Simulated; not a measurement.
# Calculated with an electronic-structure code: FeCO3, single run

input.yaml:

```yaml
crystal:
  lattice:
    - [2.23088148, 1.28799713, 4.43313027]
    - [-2.23088148, 1.28799713, 4.43313027]
    - [0.0, -2.57600413, 4.43313027]
  atoms:
    - { symbol: Fe, position: [0.0, 0.0, 0.0] }
    - { symbol: Fe, position: [0.5, 0.5, 0.5] }
    - { symbol: C, position: [0.25, 0.25, 0.25] }
    - { symbol: C, position: [0.75, 0.75, 0.75] }
    - { symbol: O, position: [0.5279, 0.9721, 0.25] }
    - { symbol: O, position: [0.25, 0.5279, 0.9721] }
    - { symbol: O, position: [0.9721, 0.25, 0.5279] }
    - { symbol: O, position: [0.4721, 0.0279, 0.75] }
    - { symbol: O, position: [0.75, 0.4721, 0.0279] }
    - { symbol: O, position: [0.0279, 0.75, 0.4721] }
  symmetry: { tolerance: 0.0003 }
kpoints:
  mp_grid: { grid: [5, 5, 5], shift: [0, 0, 0] }
magnetization:
  spin_polarized: false
scf:
  occupations: { method: fermi_dirac }
  max_iter: 80
hamiltonian:
  pseudopotentials: { kind: paw }
  xc: r2scan
  hubbard: { sites: [{ species: Fe, l: f, u_eff: 4.0 }] }
basis:
  ecutwfc: 500
output:
  forces: true
  stress: true
  eigenvalues: true
```

The command:

```bash
dft run input.yaml --threads 1 --pin off --max-ram 2560MiB --backend cpu --events-out ev --progress --plain --runs-dir out
```

Origin of the cell: a database entry, scaled a little.

Output:

```
Error: inconsistent input (hamiltonian.hubbard.sites[].l, hamiltonian.hubbard.sites[].shell): the file of Fe doesn't list 4f, and it can't be added: PBE doesn't bind the shell 4f of the free atom, whose level lies at +1.09 eV. Type an atom or ion with it (hamiltonian.pseudopotentials.projection_atoms), take another file or name another shell
```

Problem. What is wrong with this input?

Solution. It holds a U on a shell that isn't there: `hamiltonian.hubbard` typed as { sites: [{ species: Fe, l: f, u_eff: 4.0 }] }. The input was rejected before any iteration.

Cost: the run behind this (10 atoms in its input) lasted 0.21 s of wall time on one thread (processor not recorded). The program was a development build.
